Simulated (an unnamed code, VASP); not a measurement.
# ZrS: VASP beside the unnamed code

```
Zr S
1.0
     0.00000    2.68296    2.68296
     2.68296    0.00000    2.68296
     2.68296    2.68296    0.00000
Zr S
1 1
Direct
  0.00000 0.00000 0.00000
  0.50000 0.50000 0.50000
```

Alike in both runs: task single point; functional PBE; k mesh 14 × 14 × 14; occupations gaussian, width 0.1 eV; no spin polarisation.

|  | VASP | unnamed code |
| --- | --- | --- |
| version | VASP 6.6.1 | unnamed code |
| potentials or method | VASP PAW PBE potentials, release 64 (Zr_sv, S) | scalar-relativistic, plane waves, PAW |
| plane-wave cutoff (eV) | 520 | 420 |
| valence electrons in the cell | 18 | 18 |

|  | VASP | unnamed code | unnamed code less VASP |
| --- | --- | --- | --- |
| gap on the k mesh at the Fermi level (eV) | none | none | - |
| pressure (GPa) | -8.7 | -8.7 | -0.02 |

A gap of «none» marks a metal or a gap that the smearing closes.
